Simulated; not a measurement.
## CuPt: the effect of functional

Crystal: CuPt.

```
Pt Cu
1.0
     1.35315    0.78124    4.21597
    -1.35315    0.78124    4.21597
     0.00000   -1.56249    4.21597
Pt Cu
1 1
Direct
  0.50000 0.50000 0.50000
  0.00000 0.00000 0.00000
```

The cell comes from a database or a generator and needn't be the stable form of this composition.

The cell isn't the ideal one: volume scaled by 0.98.

Alike in all runs:

| Item | Value |
| --- | --- |
| Program | unnamed code |
| Task | single point |
| Potentials or basis | built-in PAW |
| k mesh | 11 × 11 × 11 |
| Occupations | fermi-dirac, width 0.05 eV |
| Spin | no spin polarisation |

Question: One run gave: pressure 0.5 GPa. Which functional did it use?
A. LDA
B. PBEsol
C. r2SCAN

Answer: B.

| functional | cutoff | pressure (GPa) |
| --- | --- | --- |
| LDA | 420 eV (not typed: the program's choice for these potentials) | -5.4 |
| PBEsol | 420 eV (not typed: the program's choice for these potentials) | 0.5 |
| r2SCAN | 500 eV (not typed: the program's choice for these potentials) | 4.2 |

Caveats: the PAW data sets come from PBE, with cores solved anew for the run's functional, which leaves a small shift of forces and pressure.

Wall times with 2 atoms in the input: LDA single point, 4.5 s; PBEsol single point, 4.8 s; r2SCAN single point, 7.9 s. They ran on one thread of Intel Xeon at 2.3 GHz. This isn't a like-for-like benchmark. The hosts were shared, and the program was a development build.
